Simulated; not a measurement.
Write the native input for the program that does the following.

```
Task                : single point
Functional          : PBE
Potentials or basis : built-in PAW
Cutoff              : 420 eV (not typed: the program's choice for these potentials)
k mesh              : 9 × 9 × 9
Occupations         : fermi-dirac, width 0.05 eV
Spin                : no spin polarisation
```

Ti3Nb:

```
Nb Ti
1.0
    -1.97757    1.97757    4.49151
     1.97757   -1.97757    4.49151
     1.97757    1.97757   -4.49151
Nb Ti
1 3
Direct
  0.00000 0.00000 0.00000
  0.50000 0.50000 0.00000
  0.25000 0.75000 0.50000
  0.75000 0.25000 0.50000
```

The cell comes from a database or a generator and needn't be the stable form of this composition.

The input as run:

input.yaml

```yaml
crystal:
  lattice:
    - [-1.977571, 1.977571, 4.491512]
    - [1.977571, -1.977571, 4.491512]
    - [1.977571, 1.977571, -4.491512]
  atoms:
    - { symbol: Nb, position: [0.0, 0.0, 0.0] }
    - { symbol: Ti, position: [0.5, 0.5, 0.0] }
    - { symbol: Ti, position: [0.25, 0.75, 0.5] }
    - { symbol: Ti, position: [0.75, 0.25, 0.5] }
hamiltonian:
  xc: pbe
  pseudopotentials: { kind: paw }
kpoints:
  mp_grid: { grid: [9, 9, 9] }
scf:
  occupations: { method: fermi_dirac, width: 0.05 }
output:
  forces: true
  stress: true
  eigenvalues: true
```

Potentials or basis: built-in PAW.

Command:

```bash
$ dft run input.yaml --threads 2 --pin off --max-ram 5120MiB --backend cpu --events-out ev --progress --plain --runs-dir out
```

It gave:

* Pressure: -0.3 GPa
* Band gap on the k mesh: none (metal or under the smearing width)

Run time: 7.6 s on 2 threads of Intel(R) Xeon(R) CPU @ 2.80GHz (Skylake/Cascade Lake), on a shared host, peak memory 0.51 GiB.
